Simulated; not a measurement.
Two states of NiCl$_{2}$

```
Ni Cl
1.0
     0.00000    2.06907   11.68946
    -1.79186   -1.03452   11.68946
     1.79186   -1.03452   11.68946
Ni Cl
2 4
Direct
  0.00000 0.00000 0.00000
  0.50000 0.50000 0.50000
  0.12500 0.12500 0.12500
  0.62500 0.62500 0.62500
  0.37500 0.37500 0.37500
  0.87500 0.87500 0.87500
```

Method: PBE; PAW, plane waves to 420 eV, 6×6×6 Γ-centred mesh, fermi-dirac occupations (width 0.0258 eV), atoms fixed.

State A: Ni1 along (0.15, -0.09, 0.98), Ni2 along (0.15, -0.09, 0.98) (spinors with spin-orbit coupling). State B: Ni1 along (0.13, -0.08, 0.99), Ni2 along (-0.13, 0.08, -0.99) (spinors with spin-orbit coupling).

Compare the two self-consistent states.

State B is lower by 1.8 meV an atom at zero smearing.

```tsv
state	free energy (meV/atom)	largest moment in a small sphere (μB)	net moment (μB/cell)	gap on mesh (eV)	pressure (GPa)	largest force (eV/Å)
A	1.8	1.46	3.98	1.20	-5.9	1.31
B	0.0	1.46	0.00	1.32	-6.0	1.30
```

Origin: a database entry at a rescaled volume. Caveats: gaps of Fe, Co and Ni magnets come out low on these datasets; the SCF threshold is loose for a stress.

Timing: of two timed runs behind this (inputs of 6 atoms), the shorter took 5.6 min of wall time and the longer 5.8 min, on 2 threads (processor not recorded). The program was a development build.
